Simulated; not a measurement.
**Si with boron replacing Si — gradients around a point defect**

Defect: boron replacing Si, cell charge -1, 54 atoms; a supercell of Si (diamond type, Fd-3m) built from an entry of the Crystallography Open Database (COD), with the ions relaxed around the defect (PBE).

```cif
data_Si53B
_symmetry_space_group_name_H-M 'F-43m'
_symmetry_Int_Tables_number 216
_cell_length_a 16.2921
_cell_length_b 16.2921
_cell_length_c 16.2921
_cell_angle_alpha 90.000
_cell_angle_beta 90.000
_cell_angle_gamma 90.000
loop_
_atom_site_label
_atom_site_type_symbol
_atom_site_symmetry_multiplicity
_atom_site_Wyckoff_symbol
_atom_site_fract_x
_atom_site_fract_y
_atom_site_fract_z
B B 4 a 0.0000 0.0000 0.0000
Si2 Si 48 h 0.1642 0.9987 0.1642
Si5 Si 16 e 0.3331 0.8331 0.1669
Si9 Si 16 e 0.6665 0.6665 0.3335
Si15 Si 24 f 0.5000 0.6672 0.5000
Si28 Si 16 e 0.0742 0.9258 0.0742
Si29 Si 24 g 0.2500 0.9172 0.2500
Si33 Si 48 h 0.5835 0.7508 0.4165
Si41 Si 16 e 0.4166 0.5834 0.4166
Si54 Si 4 c 0.7500 0.2500 0.7500
```

One atom of each set is listed; the run and its k-mesh use a cell of 54 atoms with edges of 11.52, 11.52, 11.52 Å.

The numbers come from a DFT calculation (PBE, plane waves and PAW (field gradients read without the response of the frozen cores, which leaves them typically 4 to 6 % off), scalar-relativistic, 420 eV cutoff, Γ-centred 3×3×3 k-points, Fermi–Dirac smearing 0.01 eV, cell charge -1).

C_Q = eQV_zz/h, which is 24.18 MHz for Q = 1 b and V_zz = 10²¹ V/m²; η = (V_xx − V_yy)/V_zz.

Moments used: Q(11B) = 40.59 mb. A dash for C_Q marks nuclei without such a moment.

Question: List the sites by distance from the defect with their parameters.

Answer: The run is not spin-polarised.

```tsv
site	atoms alike	distance (Å)	to the next image (Å)	V_zz (10²¹ V/m²)	η	C_Q (MHz)
B	1	0.00	11.52	0.00	–	0
Si28	4	2.09	9.89	-2.21	0.00	–
Si2	12	3.78	7.74	-0.54	0.95	–
Si33	12	4.49	8.04	0.29	0.39	–
Si15	6	5.42	8.59	0.14	0.66	–
Si29	6	5.92	5.92	0.24	0.97	–
Si54	1	7.05	7.05	0.00	–	–
```

The nearest sites are listed, then the nearest (where missing) and the farthest of each element: 7 of 10 sites, with |V_zz| up to 0.17 on the others.

In the pure host every site is cubic and has no gradient, so all of these come from the defect and its images.

The impurity has 4 Si at 2.09 Å.

The defect repeats with the cell of 54 atoms, so it feels its images. Si29 and Si54 lie about as near to a second image as to the first, so V_zz and η there (zeros too) aren't those beside a lone defect. The relaxation keeps the site symmetry -43m of the start, so the impurity can't leave its site; a start off the site could end lower. A uniform background compensates the cell's charge. With a gap of 0.6 eV on this mesh, small gradients can still move by 0.1 × 10²¹ V/m² or more as the k-mesh gets denser. Where η is near 1 the sign of V_zz means little.

Cost: the run behind this (54 atoms in its input) took 50 s of wall time on 4 threads of Intel Xeon Platinum 8488C (Sapphire Rapids), with a peak memory of 3.6 GiB. Command: `dft run input.yaml --threads 4 --pin off --max-ram 8192MiB --backend cpu --events-out ev --progress --plain --runs-dir out`. The machine was shared, so the time is rough. The program was a development build.
